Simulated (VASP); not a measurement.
# InAs in VASP: further runs

The runs below take InAs through single point, with PBE, RPBE+D3(BJ).

All numbers are computed with VASP 6.6.1; they aren't measurements. Logs are shortened: lines on timing, memory, paths and dates and some standing lists are left out, and cuts for length are marked.

**Measured values to compare with.**

From a printed reference work, data compilation, for a bulk crystal of InAs at 4.2 K: band gap 0.418 eV (direct).

How close the calculation comes is told below.

**1. The cell of the first run**

Symmetry: F-43m, No. 216, cubic system. The conventional cell has a = 6.036 Å, b = 6.036 Å, c = 6.036 Å, α = 90.00°, β = 90.00°, γ = 90.00°. In (site symmetry -43m) has 4 As at 2.61 Å within 3.4 Å. As (site symmetry -43m) has 4 In at 2.61 Å within 3.4 Å.

**2. Single point, PBE**

INCAR

```
SYSTEM = InAs
PREC = Accurate
ENCUT = 520
EDIFF = 1E-6
ISMEAR = -1
SIGMA = 0.05
LREAL = .False.
LASPH = .True.
NELM = 80
ALGO = Normal
ISIF = 2
LWAVE = .False.
LCHARG = .True.
GGA = PE
LELF = .True.
LVHAR = .True.
NBANDS = 16
```

KPOINTS

```
regular mesh
0
Gamma
  8 8 8
  0 0 0
```

POSCAR

```
InAs
1.0
    0.0000000000      3.0180000000      3.0180000000
    3.0180000000      0.0000000000      3.0180000000
    3.0180000000      3.0180000000      0.0000000000
In As
1 1
Direct
    0.0000000000      0.0000000000      0.0000000000
    0.7500000000      0.7500000000      0.7500000000
```

Potentials or basis: VASP PAW PBE potentials, release 64 (In_d, As).

The run is started by

```bash
cat potpaw_PBE.64/In_d/POTCAR potpaw_PBE.64/As/POTCAR > POTCAR
mpirun -np 1 vasp_std > vasp.out
```

OUTCAR:

```text
SYSTEM = InAs
   PREC = Accurate
   ENCUT = 520
   EDIFF = 1E-6
   ISMEAR = -1
   LREAL = .False.
   LASPH = .True.
   NELM = 80
   ISIF = 2
   GGA = PE

 ion  position               nearest neighbor table
   1  0.000  0.000  0.000-   2 2.61   2 2.61   2 2.61   2 2.61
   2  0.750  0.750  0.750-   1 2.61   1 2.61   1 2.61   1 2.61

  LATTYP: Found a face centered cubic cell.
 ALAT       =     6.0360000000

  Lattice vectors:

 A1 = (   0.0000000000,   3.0180000000,   3.0180000000)
 A2 = (   3.0180000000,   0.0000000000,   3.0180000000)
 A3 = (   3.0180000000,   3.0180000000,   0.0000000000)

Analysis of symmetry for initial positions (statically):
=====================================================================
 Subroutine PRICEL returns:
 Original cell was already a primitive cell.

 Routine SETGRP: Setting up the symmetry group for a
 face centered cubic supercell.

 Subroutine GETGRP returns: Found 24 space group operations
 (whereof 24 operations were pure point group operations)
 out of a pool of 48 trial point group operations.

The static configuration has the point symmetry T_d .

Analysis of symmetry for dynamics (positions and initial velocities):
=====================================================================
 Subroutine PRICEL returns:
 Original cell was already a primitive cell.

 Routine SETGRP: Setting up the symmetry group for a
 face centered cubic supercell.

 Subroutine GETGRP returns: Found 24 space group operations
 (whereof 24 operations were pure point group operations)
 out of a pool of 48 trial point group operations.

The dynamic configuration has the point symmetry T_d .

 Subroutine INISYM returns: Found 24 space group operations
 (whereof 24 operations are pure point group operations),
 and found     1 'primitive' translations

----------------------------------------------------------------------------------------

                                     Primitive cell

  volume of cell :      54.9778

  direct lattice vectors                    reciprocal lattice vectors
     0.000000000  3.018000000  3.018000000    -0.165672631  0.165672631  0.165672631
     3.018000000  0.000000000  3.018000000     0.165672631 -0.165672631  0.165672631
     3.018000000  3.018000000  0.000000000     0.165672631  0.165672631 -0.165672631

  length of vectors
     4.268096531  4.268096531  4.268096531     0.286953414  0.286953414  0.286953414

  position of ions in fractional coordinates (direct lattice)
     0.000000000  0.000000000  0.000000000
     0.750000000  0.750000000  0.750000000

  ion indices of the primitive-cell ions
   primitive index   ion index
                 1           1
                 2           2

----------------------------------------------------------------------------------------

 KPOINTS: regular mesh

Automatic generation of k-mesh.
 Grid dimensions read from file:
 generate k-points for:    8    8    8

 Generating k-lattice:

  Cartesian coordinates                     Fractional coordinates (reciprocal lattice)
    -0.020709079  0.020709079  0.020709079     0.125000000  0.000000000  0.000000000
     0.020709079 -0.020709079  0.020709079     0.000000000  0.125000000  0.000000000
     0.020709079  0.020709079 -0.020709079     0.000000000  0.000000000  0.125000000

  Length of vectors
     0.035869177  0.035869177  0.035869177

  Shift w.r.t. Gamma in fractional coordinates (k-lattice)
     0.000000000  0.000000000  0.000000000

 Subroutine IBZKPT returns following result:
 ===========================================

 Found     29 irreducible k-points:

 Following reciprocal coordinates:
            Coordinates               Weight
  0.000000  0.000000  0.000000      1.000000
  0.125000  0.000000  0.000000      8.000000
  0.250000  0.000000  0.000000      8.000000
  0.375000  0.000000  0.000000      8.000000
  0.500000  0.000000  0.000000      4.000000
  0.125000  0.125000  0.000000      6.000000
[... 16 lines left out ...]
  0.500000  0.250000  0.125000     48.000000
 -0.375000  0.250000  0.125000     24.000000
 [... further k-points ...]
   k-points           NKPTS =     29   k-points in BZ     NKDIM =     29   number of bands    NBANDS=     16
   number of dos      NEDOS =    301   number of ions     NIONS =      2
   total plane-waves  NPLWV =  32768
   dimension x,y,z NGX =    32 NGY =   32 NGZ =   32
   dimension x,y,z NGXF=    64 NGYF=   64 NGZF=   64
   ions per type =               1   1
   NGX,Y,Z   is equivalent  to a cutoff of  12.46, 12.46, 12.46 a.u.
   NGXF,Y,Z  is equivalent  to a cutoff of  24.93, 24.93, 24.93 a.u.
 SYSTEM =  InAs
   PREC   = accura    normal or accurate (medium, high low for compatibility)
   ISTART =      0    job   : 0-new  1-cont  2-samecut
   ICHARG =      2    charge: 1-file 2-atom 10-const
   ISPIN  =      1    spin polarized calculation?
   LNONCOLLINEAR =      F non collinear calculations
   LSORBIT =      F    spin-orbit coupling
   LASPH  =      T    aspherical Exc in radial PAW
   ENCUT  =  520.0 eV  38.22 Ry    6.18 a.u.   7.94  7.94  7.94*2*pi/ulx,y,z
   NELM   =     80;   NELMIN=  2; NELMDL= -5     # of ELM steps
   EDIFF  = 0.1E-05   stopping-criterion for ELM
   LREAL  =      F    real-space projection
   EDIFFG = 0.1E-04   stopping-criterion for IOM
   NSW    =      0    number of steps for IOM
   IBRION =     -1    ionic relax: 0-MD 1-quasi-New 2-CG
   NFREE  =      0    steps in history (QN), initial steepest desc. (CG)
   ISIF   =      2    stress and relaxation
   ISYM   =      2    0-nonsym 1-usesym 2-fastsym
   POTIM  = 0.5000    time-step for ionic-motion
   TEBEG  =    0.0;   TEEND  =   0.0 temperature during run
   PSTRESS=    0.0 pullay stress
   NELECT =      18.0000    total number of electrons
   NUPDOWN=      -1.0000    fix difference up-down
   EMIN   =  10.00;   EMAX   =-10.00  energy-range for DOS
   EFERMI =   0.00;   METHOD = LEGACY
   ISMEAR =    -1;   SIGMA  =   0.05  broadening in eV -4-tet -1-fermi 0-gaus
   EFERMI_NEDOS =   21; number of points for ismear=-14 and -15
   IALGO  =     38    algorithm
   IMIX   =      4    mixing-type and parameters
     AMIX     =   0.40;   BMIX     =  1.00
     AMIX_MAG =   1.60;   BMIX_MAG =  1.00
  volume/ion in A,a.u.               =      27.49       185.50
  Fermi-wavevector in a.u.,A,eV,Ry     =   1.128331  2.132236 17.321990  1.273130
  Thomas-Fermi vector in A             =   2.265020
   LORBIT       =      0    0 simple, 1 ext, 2 COOP (PROOUT), +10 PAW based schemes
   GGA     = PE    functional components
   LHFCALC =     F    Hartree Fock is set to
   AEXX    =    0.0000 exact exchange contribution
   IVDW    =     0    specifies the selected vdW correction
   LEPSILON=     F    determine dielectric tensor
   LRPA    =     F    only Hartree local field effects (RPA)
 non-spin polarized calculation
  energy-cutoff  :      520.00
  volume of cell :       54.98
 maximum number of plane-waves:      1494
   NGX = 15   NGY = 15   NGZ = 15

 number of electron      17.9999991 magnetization

 Free energy of the ion-electron system (eV)
  ---------------------------------------------------
  ext. energy  EPLUGINS =         0.00000000
  ---------------------------------------------------
  free energy    TOTEN  =        -7.66162410 eV

  energy without entropy =       -7.66107640  energy(sigma->0) =       -7.66135025

 E-fermi :   4.6121     XC(G=0):  -9.1170

 val. band max:        4.5638070931   @ k =   0.0000   0.0000   0.0000
 cond. band min:       5.5323393623   @ k =   0.5000   0.0000   0.0000
 fundamental gap:      0.9685322692
 Fermi energy:         4.6120576495

 k-point     1 :       0.0000    0.0000    0.0000
  band No.  band energies     occupation
      1      -9.8399      2.00000
      2      -9.8399      2.00000
      3      -9.8399      2.00000
      4      -9.7118      2.00000
      5      -9.7118      2.00000
      6      -7.3330      2.00000
[... 8 lines left out ...]
     15      14.2589      0.00000
     16      14.2589      0.00000

 k-point     2 :       0.1250    0.0000    0.0000
  band No.  band energies     occupation
      1      -9.8604      2.00000
      2      -9.8339      2.00000
      3      -9.8339      2.00000
      4      -9.7119      2.00000
      5      -9.7119      2.00000
      6      -7.1699      2.00000
[... 8 lines left out ...]
     15      13.3758      0.00000
     16      13.3758      0.00000

 k-point     3 :       0.2500    0.0000    0.0000
  band No.  band energies     occupation
      1      -9.9067      2.00000
      2      -9.8210      2.00000
      3      -9.8210      2.00000
      4      -9.7106      2.00000
      5      -9.7106      2.00000
      6      -6.7231      2.00000
[... 8 lines left out ...]
     15      13.1337      0.00000
     16      13.1337      0.00000

 k-point     4 :       0.3750    0.0000    0.0000
  band No.  band energies     occupation
      1      -9.9491      2.00000
      2      -9.8110      2.00000
      3      -9.8110      2.00000
      4      -9.7063      2.00000
      5      -9.7063      2.00000
      6      -6.1513      2.00000
[... 8 lines left out ...]
     15      14.0840      0.00000
     16      14.0840      0.00000

 k-point     5 :       0.5000    0.0000    0.0000
  band No.  band energies     occupation
      1      -9.9658      2.00000
      2      -9.8077      2.00000
      3      -9.8077      2.00000
      4      -9.7035      2.00000
      5      -9.7035      2.00000
      6      -5.8458      2.00000
[... 8 lines left out ...]
     15      15.3367      0.00000
     16      15.3367      0.00000

 k-point     6 :       0.1250    0.1250    0.0000
  band No.  band energies     occupation
      1      -9.8732      2.00000
      2      -9.8281      2.00000
      3      -9.8281      2.00000
      4      -9.7164      2.00000
      5      -9.7084      2.00000
      6      -7.1160      2.00000
[... 8 lines left out ...]
     15      13.3196      0.00000
     16      14.4260      0.00000
[... 267 lines left out ...]
 k-point    21 :       0.5000    0.5000    0.0000
  band No.  band energies     occupation
      1     -10.0255      2.00000
      2      -9.7568      2.00000
      3      -9.7568      2.00000
      4      -9.7512      2.00000
      5      -9.6885      2.00000
      6      -5.2979      2.00000
[... 8 lines left out ...]
     15      16.0581      0.00000
     16      16.7984      0.00000

 k-point    22 :       0.3750    0.2500    0.1250
  band No.  band energies     occupation
      1      -9.9449      2.00000
      2      -9.8054      2.00000
      3      -9.8006      2.00000
      4      -9.7238      2.00000
      5      -9.7020      2.00000
      6      -6.3576      2.00000
[... 8 lines left out ...]
     15      14.7185      0.00000
     16      15.3988      0.00000

 k-point    23 :       0.5000    0.2500    0.1250
  band No.  band energies     occupation
      1      -9.9720      2.00000
      2      -9.7998      2.00000
      3      -9.7893      2.00000
      4      -9.7213      2.00000
      5      -9.7021      2.00000
      6      -5.8446      2.00000
[... 8 lines left out ...]
     15      14.8986      0.00000
     16      15.7082      0.00000

 k-point    24 :      -0.3750    0.2500    0.1250
  band No.  band energies     occupation
      1      -9.9823      2.00000
      2      -9.7989      2.00000
      3      -9.7852      2.00000
      4      -9.7170      2.00000
      5      -9.7042      2.00000
      6      -5.5769      2.00000
[... 8 lines left out ...]
     15      14.9909      0.00000
     16      15.7164      0.00000

 [... further k-points ...]
[... 5 lines left out ...]
  --------------------------------------------------------------------------------------
  -------------------------------------------------------------------------------------
  Total        1.4949322      1.4949322      1.4949322      0.0000000      0.0000000     -0.0000000
  in kB       43.5656683     43.5656683     43.5656683      0.0000000      0.0000000     -0.0000000
  external PRESSURE =      43.5656683 kB  Pullay stress =       0.0000000 kB

 VOLUME and BASIS-vectors are now :
 -----------------------------------------------------------------------------
  energy-cutoff  :      520.00
  volume of cell :       54.98
      direct lattice vectors                 reciprocal lattice vectors
     0.000000000  3.018000000  3.018000000    -0.165672631  0.165672631  0.165672631
     3.018000000  0.000000000  3.018000000     0.165672631 -0.165672631  0.165672631
     3.018000000  3.018000000  0.000000000     0.165672631  0.165672631 -0.165672631

 POSITION                                       TOTAL-FORCE (eV/Angst)
 -----------------------------------------------------------------------------------
      0.00000      0.00000      0.00000         0.000000      0.000000      0.000000
      4.52700      4.52700      4.52700        -0.000000     -0.000000     -0.000000
 -----------------------------------------------------------------------------------
    total drift:                                0.000000      0.000000      0.000000

  FREE ENERGIE OF THE ION-ELECTRON SYSTEM (eV)
  ---------------------------------------------------
  free  energy   TOTEN  =        -7.6616240990 eV

  energy  without entropy=       -7.6610764050  energy(sigma->0) =       -7.66135025
```

Wall time 22 s (1 thread of AMD EPYC 7R43 (Zen 3), shared host); peak memory 0.15 GiB.

Results:

```yaml
Free_energy: -7.6616 eV
Pressure: 4.4 GPa
Band_gap_on_the_k_mesh: zero (filled and empty bands touch)
```

Levels at points of the mesh, in eV from the Fermi level:
```tsv
k point	band 6	band 7	band 8	band 9	band 10	band 11	band 12	band 13
(0.00, 0.00, 0.00)	-11.95	-0.22	-0.05	-0.05	-0.05	3.86	3.86	3.86
(0.50, 0.00, 0.00)	-10.46	-5.84	-1.04	-1.04	0.92	4.63	4.63	6.81
(0.50, 0.50, 0.00)	-9.91	-5.91	-2.39	-2.39	1.49	2.01	9.17	9.26
```

Caveat: spin-orbit coupling is left out, which moves the levels of the heavy elements.

**3. Single point, PBE (atoms moved at random)**

INCAR

```
SYSTEM = InAs
PREC = Accurate
ENCUT = 520
EDIFF = 1E-7
ISMEAR = -1
SIGMA = 0.05
LREAL = .FALSE.
LASPH = .TRUE.
NELM = 100
ALGO = Normal
ISIF = 2
LWAVE = .FALSE.
LCHARG = .FALSE.
GGA = PE
NBANDS = 16
```

KPOINTS

```
Automatic mesh
0
G
  8 8 8
  0 0 0
```

POSCAR

```
InAs
1.0
    0.0000000000      3.0180000000      3.0180000000
    3.0180000000      0.0000000000      3.0180000000
    3.0180000000      3.0180000000      0.0000000000
In As
1 1
Direct
    0.0064250000     -0.0047280000     -0.0040950000
    0.7592530000      0.7470640000      0.7471870000
```

Potentials or basis: VASP PAW PBE potentials, release 64 (In_d, As).

The run is started by

```bash
cat potpaw_PBE.64/In_d/POTCAR potpaw_PBE.64/As/POTCAR > POTCAR
mpirun -np 1 vasp_std > vasp.out
```

OUTCAR:

```text
SYSTEM = InAs
   PREC = Accurate
   ENCUT = 520
   EDIFF = 1E-7
   ISMEAR = -1
   LREAL = .FALSE.
   LASPH = .TRUE.
   NELM = 100
   ISIF = 2
   GGA = PE

 ion  position               nearest neighbor table
   1  0.006  0.995  0.996-   2 2.59   2 2.62   2 2.62   2 2.62
   2  0.759  0.747  0.747-   1 2.59   1 2.62   1 2.62   1 2.62

  LATTYP: Found a face centered cubic cell.
 ALAT       =     6.0360000000

  Lattice vectors:

 A1 = (   0.0000000000,   3.0180000000,   3.0180000000)
 A2 = (   3.0180000000,   0.0000000000,   3.0180000000)
 A3 = (   3.0180000000,   3.0180000000,   0.0000000000)

Analysis of symmetry for initial positions (statically):
=====================================================================
 Subroutine PRICEL returns:
 Original cell was already a primitive cell.

 Routine SETGRP: Setting up the symmetry group for a
 face centered cubic supercell.

 Subroutine GETGRP returns: Found  1 space group operations
 (whereof  1 operations were pure point group operations)
 out of a pool of 48 trial point group operations.
[... 155 lines left out ...]
  ---------------------------------------------------
  ext. energy  EPLUGINS =         0.00000000
  ---------------------------------------------------
  free energy    TOTEN  =        -7.65986587 eV

  energy without entropy =       -7.65933890  energy(sigma->0) =       -7.65960239

 E-fermi :   4.6178     XC(G=0):  -9.1165

 val. band max:        4.5925906874   @ k =   0.0000   0.0000   0.0000
 cond. band min:       5.5125621348   @ k =   0.5000   0.0000   0.0000
 fundamental gap:      0.9199714474
 Fermi energy:         4.6178389290

 k-point     1 :       0.0000    0.0000    0.0000
  band No.  band energies     occupation
      1      -9.8458      2.00000
      2      -9.8384      2.00000
      3      -9.8373      2.00000
      4      -9.7122      2.00000
      5      -9.7122      2.00000
      6      -7.3324      2.00000
[... 433 lines left out ...]
      3      -9.8128      2.00000
      4      -9.7203      2.00000
      5      -9.7054      2.00000
      6      -6.7643      2.00000
[... 8 lines left out ...]
     15      14.1679      0.00000
     16      14.1973      0.00000

 [... further k-points ...]
[... 5 lines left out ...]
  --------------------------------------------------------------------------------------
  -------------------------------------------------------------------------------------
  Total        1.5021685      1.5013716      1.5009351      0.1311093      0.0892748      0.1172053
  in kB       43.7765513     43.7533262     43.7406045      3.8208186      2.6016664      3.4156249
  external PRESSURE =      43.7568273 kB  Pullay stress =       0.0000000 kB

 VOLUME and BASIS-vectors are now :
 -----------------------------------------------------------------------------
  energy-cutoff  :      520.00
  volume of cell :       54.98
      direct lattice vectors                 reciprocal lattice vectors
     0.000000000  3.018000000  3.018000000    -0.165672631  0.165672631  0.165672631
     3.018000000  0.000000000  3.018000000     0.165672631 -0.165672631  0.165672631
     3.018000000  3.018000000  0.000000000     0.165672631  0.165672631 -0.165672631

 POSITION                                       TOTAL-FORCE (eV/Angst)
 -----------------------------------------------------------------------------------
      6.00937      3.02503      3.02312         0.078181      0.102377      0.114324
      4.50965      4.54644      4.54606        -0.078181     -0.102377     -0.114324
 -----------------------------------------------------------------------------------
    total drift:                               -0.000552      0.000070      0.000090

  FREE ENERGIE OF THE ION-ELECTRON SYSTEM (eV)
  ---------------------------------------------------
  free  energy   TOTEN  =        -7.6598658734 eV

  energy  without entropy=       -7.6593389002  energy(sigma->0) =       -7.65960239
```

OSZICAR:

```text
N       E                     dE             d eps       ncg     rms          rms(c)
DAV:   1     0.113524751805E+03    0.11352E+03   -0.83528E+03  8368   0.122E+03
DAV:   2    -0.235838922877E+00   -0.11376E+03   -0.10908E+03  9184   0.297E+02
DAV:   3    -0.774274817540E+01   -0.75069E+01   -0.74726E+01 10832   0.751E+01
DAV:   4    -0.793009871062E+01   -0.18735E+00   -0.18730E+00 10400   0.131E+01
DAV:   5    -0.793871286371E+01   -0.86142E-02   -0.86140E-02 12376   0.237E+00    0.460E+00
DAV:   6    -0.768384231359E+01    0.25487E+00   -0.37785E-01 12968   0.104E+01    0.256E+00
DAV:   7    -0.765800386193E+01    0.25838E-01   -0.11815E-01 11256   0.307E+00    0.731E-01
DAV:   8    -0.765905246063E+01   -0.10486E-02   -0.13798E-02 10600   0.133E+00    0.202E-01
DAV:   9    -0.765965251029E+01   -0.60005E-03   -0.99932E-04 10272   0.267E-01    0.118E-01
DAV:  10    -0.765981857772E+01   -0.16607E-03   -0.20277E-04 10760   0.206E-01    0.640E-02
DAV:  11    -0.765986523027E+01   -0.46653E-04   -0.11126E-04  9576   0.122E-01    0.409E-02
DAV:  12    -0.765986564140E+01   -0.41113E-06   -0.64804E-06  9792   0.304E-02    0.661E-03
DAV:  13    -0.765986591011E+01   -0.26872E-06   -0.20146E-06 10472   0.747E-03    0.274E-03
DAV:  14    -0.765986587340E+01    0.36712E-07   -0.12544E-07  9752   0.325E-03
   1 F= -.76598659E+01 E0= -.76596024E+01  d E =-.526973E-03
```

It took 3 min on 1 thread of AMD EPYC 7R43 (Zen 3), shared host; peak memory 0.33 GiB.

Results:

```
Free energy   : -7.6599 eV
Pressure      : 4.4 GPa
Largest force : 0.172 eV/Å
```

Forces on the atoms (eV/Å):
```
In   0.078  0.102  0.114
As  -0.078 -0.102 -0.114
```

Caveat: the cell differs from its parent crystal (atoms moved at random); spin-orbit coupling is left out, which moves the levels of the heavy elements.

[end of part 1 of 2]
